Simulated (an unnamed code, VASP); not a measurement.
# Two plane-wave programs on Al2Ru

Contents of INCAR:

```
ALGO = Normal
EDIFF = 1E-7
ENCUT = 520
GGA = PE
ISIF = 2
ISMEAR = -1
LASPH = True
LCHARG = False
LREAL = False
LWAVE = False
NBANDS = 17
NELM = 60
PREC = Accurate
SIGMA = 0.05
```

KPOINTS

```
k-points
0
Gamma
  12 12 12
```

The input POSCAR:

```
Al2Ru
1.0
   -1.5285673427      1.5285673427      4.1356221097
    1.5285673427     -1.5285673427      4.1356221097
    1.5285673427      1.5285673427     -4.1356221097
Ru Al
1 2
Direct
    0.0000000000      0.0000000000      0.0000000000
    0.3407978100      0.3407978100      0.0000000000
    0.6592021900      0.6592021900      0.0000000000
```

Contents of input.yaml:

```yaml
crystal:
  lattice:
    - [-1.5285673427, 1.5285673427, 4.1356221097]
    - [1.5285673427, -1.5285673427, 4.1356221097]
    - [1.5285673427, 1.5285673427, -4.1356221097]
  atoms:
    - { symbol: Ru, position: [0.0, 0.0, 0.0] }
    - { symbol: Al, position: [0.34079781, 0.34079781, 0.0] }
    - { symbol: Al, position: [0.65920219, 0.65920219, 0.0] }
hamiltonian:
  xc: pbe
  pseudopotentials: { kind: paw }
kpoints:
  mp_grid: { grid: [12, 12, 12] }
scf:
  occupations: { method: fermi_dirac, width: 0.05 }
output:
  forces: true
  stress: true
  eigenvalues: true
```

Change from the starting cell: volume scaled by 0.94.

Alike in both runs: task single point; functional PBE; k mesh 12 × 12 × 12; occupations fermi-dirac, width 0.05 eV; no spin polarisation.

|  | VASP | unnamed code |
| --- | --- | --- |
| version | VASP 6.6.1 | unnamed code |
| potentials or method | VASP PAW PBE potentials, release 64 (Ru_pv, Al) | unnamed-code PAW |
| plane-wave cutoff (eV) | 520 | 420 |
| valence electrons in the cell | 20 | 22 |

|  | VASP | unnamed code | unnamed code less VASP |
| --- | --- | --- | --- |
| gap on the k mesh at the Fermi level (eV) | none | none | - |
| pressure (GPa) | 17.3 | 17.3 | +0.04 |
| largest component of the traceless stress (GPa) | 0.28 | 0.26 | -0.018 |
| rms of the force components (eV/Å) | 0.131 | 0.130 | -0.0011 |

Atom by atom the forces differ by 0.001 eV/Å (rms over components). A gap of «none» marks a metal or a gap that the smearing closes. With one functional, cell and mesh, what is left measures potentials, basis and numerics. The two sets of potentials don't hold the same shells in valence.

Time and hardware:

|  | VASP | unnamed code |
| --- | --- | --- |
| wall time | not given | 4.2 s |
| run on | 1 core | 2 threads |
| processor | Intel Xeon Platinum 8375C (Ice Lake) | Intel Xeon at 2.7 GHz |
| launch command | `mpirun -np 1 vasp_std > vasp.out` | `dft run input.yaml --threads 2 --pin off --max-ram 5120MiB --backend cpu --events-out ev --progress --plain --runs-dir out` |

Each time is that of a single run on a shared host, so it is rough. A run may also have computed things that aren't shown. The unnamed code was a development build. These times show the scale of the cost.
